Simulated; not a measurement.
Structures of SiO2: which is lowest?

Plane-wave DFT with scalar-relativistic PAW potentials, cutoff 420 eV, Γ-centred meshes chosen by cell and gap, Gaussian smearing with energies taken to zero width. Every cell was relaxed (cell and atoms) in a run of its own, within the symmetry of its start. Functional: PBEsol.

Relaxed structures (starts from databases or built by putting these elements on another compound's sites):
A. Ima2, 12 atoms in the computed cell, a = 9.882 Å, b = 8.567 Å, c = 5.122 Å; sites (symmetry × multiplicity) Si 1 × 8, O ..2 × 4 + 1 × 8 + m.. × 4; start: database
B. I-42d, 6 atoms in the computed cell, a = 4.980 Å, c = 7.337 Å; sites (symmetry × multiplicity) Si -4.. × 4, O .2. × 8; start: database
C. P3_121, 9 atoms in the computed cell, a = 4.948 Å, c = 5.440 Å; sites (symmetry × multiplicity) Si .2. × 3, O 1 × 6; start: database
D. P6_322, 12 atoms in the computed cell, a = 5.064 Å, c = 8.593 Å; sites (symmetry × multiplicity) Si 3.. × 4, O .2. × 6 + 3.2 × 2; start: database
E. P4_12_12, 12 atoms in the computed cell, a = 5.034 Å, c = 7.022 Å; sites (symmetry × multiplicity) Si ..2 × 4, O 1 × 8; start: database
F. C222_1, 12 atoms in the computed cell, a = 4.992 Å, b = 8.839 Å, c = 8.324 Å; sites (symmetry × multiplicity) Si 1 × 8, O .2. × 4 + 1 × 8 + 2.. × 4; start: database
G. P6_222, 9 atoms in the computed cell, a = 5.080 Å, c = 5.559 Å; sites (symmetry × multiplicity) Si 222 × 3, O ..2 × 6; start: database

Problem. Rank them by energy. Could pressure change the order?

Solution.
| structure | group | E − E(lowest) (meV/atom) | V (Å³/atom) | gap on mesh (eV) |
| --- | --- | --- | --- | --- |
| B | I-42d | 0.0 | 15.16 | 5.82 |
| E | P4_12_12 | 2.6 | 14.83 | 5.57 |
| C | P3_121 | 3.2 | 12.81 | 5.72 |
| F | C222_1 | 3.8 | 15.30 | 5.59 |
| D | P6_322 | 5.9 | 15.90 | 5.53 |
| A | Ima2 | 7.0 | 18.07 | 5.72 |
| G | P6_222 | 10.6 | 13.80 | 5.55 |

B is lowest, 3 meV/atom under E. C is denser by 2.35 Å³/atom, so pressure favours it: ΔE/ΔV, with ΔE in eV and 1 eV/Å³ = 160.2 GPa, gives about 0.2 GPa for equal enthalpy if both cells were rigid, a rough figure since the two compress differently. Other structures may lie lower than all of these, and vibrations aren't counted.

Run times: 7 timed runs behind this (PBEsol cell relaxation; inputs of 6 to 12 atoms) needed 15 s to 2.9 min of wall time each (median 41 s), on 1 to 4 threads of various AMD EPYC, Arm Neoverse and Intel Xeon processors. Launch command of the longest: `dft run input.yaml --threads 1 --pin off --max-ram 2560MiB --backend cpu --events-out ev --progress --plain --runs-dir out`. The hosts were shared, and the program was a development build.
